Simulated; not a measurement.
Working through a convergence test of the plane-wave cutoff of PaAs2, space group P4/nmm

Computed with the Python package of the program (0.2.0).

The cells in order, each with its output:

**Cell 1**
```python
import dft as az
from ase import Atoms
import matplotlib.pyplot as plt

XC = "pbesol"
MESH = (6, 6, 3)
SMEARING_WIDTH = 0.1
SCF_TOL = 1e-09
```

**Cell 2**
```python
atoms = Atoms(
    ["Pa", "Pa", "As", "As", "As", "As"],
    scaled_positions=[
        [0.0, 0.5, 0.735],
        [0.5, 0.0, 0.265],
        [0.0, 0.5, 0.33],
        [0.5, 0.0, 0.67],
        [0.0, 0.0, 0.0],
        [0.5, 0.5, 0.0],
    ],
    cell=[
        [3.968, 0.0, 0.0],
        [0.0, 3.968, 0.0],
        [0.0, 0.0, 8.127],
    ],
    pbc=True,
)
structure = az.Crystal.from_ase(atoms)
```

**Cell 3**
```python
len(structure.resolved().sites)
```
Output:
```text
6
```

**Cell 4**
```python
setup = (
    structure.calculation()
    .functional(XC)
    .kpoints(*MESH)
    .occupations(az.OccupationsMethod.FERMI_DIRAC, width=SMEARING_WIDTH)
    .scf(tolerance=SCF_TOL)
)
```

**Cell 5**
```python
rows = []
for value in [300, 350, 400, 450, 500]:
    summary = setup.basis(value).run(threads=1).report
    rows.append((value, summary["free_energy_ev"] / len(summary["lattice"]["sites"]), summary["n_iterations"], summary["n_pw"]))
```
Output:
```text
DeckWarning: basis.ecutwfc = 300 eV is below the records' recommended 420 eV, and the density's cutoff is lower with it unless basis.ecutrho_ratio is high enough to keep the records' density cutoff: compare with a run at a higher cutoff
DeckWarning: basis.ecutwfc = 350 eV is below the records' recommended 420 eV, and the density's cutoff is lower with it unless basis.ecutrho_ratio is high enough to keep the records' density cutoff: compare with a run at a higher cutoff
DeckWarning: basis.ecutwfc = 400 eV is below the records' recommended 420 eV, and the density's cutoff is lower with it unless basis.ecutrho_ratio is high enough to keep the records' density cutoff: compare with a run at a higher cutoff
```

**Cell 6**
```python
print(" cutoff (eV)   F/atom (eV)    iterations   plane waves")
for row in rows:
    print(f"{str(row[0]):>12s}  {row[1]:12.5f}  {row[2]:12d}  {row[3]:12d}")

for row in rows[:-1]:
    shift = 1000 * (row[1] - rows[-1][1])
    print(f"{row[0]}: {shift:+.2f} meV/atom" + ("  (within 5 meV)" if abs(shift) < 5 else ""))
plt.figure(figsize=(4.5, 3))
plt.plot([str(row[0]) for row in rows], [1000 * (row[1] - rows[-1][1]) for row in rows], "o-")
plt.xlabel("cutoff (eV)")
plt.ylabel("F - F(last) (meV/atom)")
plt.tight_layout()
plt.savefig("ecut.png", dpi=100)
```
Output:
```text
 cutoff (eV)   F/atom (eV)    iterations   plane waves
         300   -7698.46973             9          1511
         350   -7698.51734             9          1873
         400   -7698.52063             9          2347
         450   -7698.52142             9          2757
         500   -7698.52181             9          3261
300: +52.09 meV/atom
350: +4.47 meV/atom  (within 5 meV)
400: +1.18 meV/atom  (within 5 meV)
450: +0.39 meV/atom  (within 5 meV)
```

From 350 eV on it stays within 5 meV an atom of the value at 500 eV; the first row (300 eV) is off by 52.1 meV and the last but one by 0.39 meV. The energy falls steadily, as expected when plane waves are added. The last run costs about 2.1 times the first.

Caveats:
- Open f shells: without a Hubbard U, without spin-orbit coupling, without spin; the state reached hangs on the start and needn't be the lowest.
- The mesh is modest for a metal, so energies can be off by several to tens of meV an atom and pressures by half a GPa or more; differences at equal mesh fare better.
- The structure is a deposited one; some such entries were measured under pressure or heat, so a shift against it needn't be the functional's error alone.
- Warnings are shown shortened and without file and line.
- Shifts are counted from the last row, which is itself no proven limit.
- It ran for 88 s on 1 thread of Arm Neoverse N1, on a shared host, peak memory 0.59 GiB.
